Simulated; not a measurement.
# ZrB: properties at the relaxed cell

The task here is to estimate one member of a computed series from the others.

Program: an electronic-structure code. Level of theory: DFT PBEsol, scalar-relativistic, plane waves, PAW. These are calculated values, not measurements.

2 further runs of the same task are left out: 2 set aside as unsound or not needed.

### The starting structure

Symmetry: Fm-3m, No. 225, cubic system. Conventional cell: a = 4.862 Å, b = 4.862 Å, c = 4.862 Å, α = 90.00°, β = 90.00°, γ = 90.00°. Zr (site symmetry m-3m) is surrounded by 6 B at 2.43 Å. B (site symmetry m-3m) has 6 Zr at 2.43 Å in its first shell of neighbours.

Structure file:

```
CELL_PARAMETERS angstrom
0.00000 2.43110 2.43110
2.43110 0.00000 2.43110
2.43110 2.43110 0.00000
ATOMIC_POSITIONS crystal
Zr 0.00000 0.00000 0.00000
B 0.50000 0.50000 0.50000
```

This cell was relaxed beforehand with the same method: volume 14.37 Å³/atom, gap on the mesh none (metal).

The first run:

File input.yaml:

```yaml
crystal:
  lattice:
    - [0.0, 2.4311025528, 2.4311025528]
    - [2.4311025528, 0.0, 2.4311025528]
    - [2.4311025528, 2.4311025528, 0.0]
  atoms:
    - { symbol: Zr, position: [0.0, 0.0, 0.0] }
    - { symbol: B, position: [0.5, 0.5, 0.5] }
basis:
  ecutwfc: 420
kpoints:
  mp_grid: { grid: [14, 14, 14] }
  band_path:
    path:
      - [[0.0, 0.0, 0.0], [0.5, 0.0, 0.5], [0.625, 0.25, 0.625]]
      - [[0.375, 0.375, 0.75], [0.0, 0.0, 0.0], [0.5, 0.5, 0.5], [0.5, 0.25, 0.75], [0.5, 0.0, 0.5]]
    npoints: 14
hamiltonian:
  xc: pbesol
scf:
  occupations: { method: gaussian, width: 0.1 }
  n_extra_bands: 6
output:
  forces: true
  stress: true
  eigenvalues: true
  populations: true
  dos: { projected: true, de: 0.02, nscf_kmesh: { grid: [21, 21, 21] } }
  bader: true
  write_density: true
  write_potential: true
  elf: true
  volumetric_format: npy
```

Started as:

```
dft run input.yaml --threads 1 --pin off --max-ram 2560MiB --backend cpu --events-out ev --progress --plain --runs-dir out
```

Steps of the session up to this table: Electronic structure at the relaxed geometry; Back to the database's cell; The cell scaled to 0.97 of its volume; The cell scaled to 1.03 of its volume; Point at V/V0 = 0.94; Point at V/V0 = 1.06; Point at V/V0 = 0.91; Point at V/V0 = 1.10; Point at V/V0 = 0.88.

One of the session's tables, all rows but one given; the rest of the session is left out.

It belongs to the step «Energy against volume». 

| volume (Å³/atom) | energy above the lowest point (meV/atom) | pressure (GPa) |
| --- | --- | --- |
| 12.644 | 134.3 | 27.74 |
| 13.075 | ? | ? |
| 13.506 | 30.1 | 11.82 |
| 13.937 | 7.1 | 5.47 |
| 14.368 | 0.0 | 0.00 |
| 14.800 | 6.6 | -4.72 |
| 15.231 | 25.0 | -8.79 |
| 15.805 | 65.0 | -13.37 |

Estimate the missing values for volume (Å³/atom) = 13.075.

Worked estimate for «energy above the lowest point (meV/atom)». A straight line through the neighbours (12.644, 134.3) and (13.506, 30.1) gives 134.3 + (30.1 − 134.3) × (13.075 − 12.644) / (13.506 − 12.644) = 82.2; a parabola fitted to 3 rows on both sides gives 72.5.

As computed: energy above the lowest point (meV/atom): 71.5; pressure (GPa): 19.18. In «energy above the lowest point (meV/atom)» the line misses by +10.7 and the parabola by +1.0.

Time and hardware: 9 of the runs behind this (PBEsol single point; inputs of 2 atoms) took 1.9 to 16 s of wall time each (median 2.1 s), on one thread of Arm Neoverse V1. The hosts were shared, and the program was a development build.
